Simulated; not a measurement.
TiAu: equation of state with PBEsol

TiAu:

```xyz
2
Lattice="3.2540 0.0000 0.0000 0.0000 3.2540 0.0000 0.0000 0.0000 3.2540" Properties=species:S:1:pos:R:3 pbc="T T T"
Au    0.0000    0.0000    0.0000
Ti    1.6270    1.6270    1.6270
```

Measurements of this composition are mostly on another form, of space group No. 51.

| Quantity | Value |
| --- | --- |
| Program | unnamed code |
| Task | equation of state |
| Functional | PBEsol |
| Potentials or basis | built-in PAW |
| Cutoff | 420 eV |
| Density cutoff | 1680 eV |
| k mesh | 8 × 8 × 8 |
| Occupations | fermi-dirac, width 0.05 eV |
| Spin | no spin polarisation |

```json
{
 "Equilibrium volume": "16.65 Å³/atom",
 "Bulk modulus": "159 GPa",
 "Pressure derivative of the bulk modulus": "4.8"
}
```

Energy against volume, from the lowest point:
```csv
volume (Å³/atom),energy (meV/atom)
16.194,6.28
16.538,0.00
16.883,1.10
17.228,8.77
17.572,22.27
17.917,40.93
18.261,64.17
```

All runs of the series together: 7.2 s on 2 threads of Arm Neoverse V1 (shared host).

The run has no spin-orbit coupling, so splittings on Au are missing.
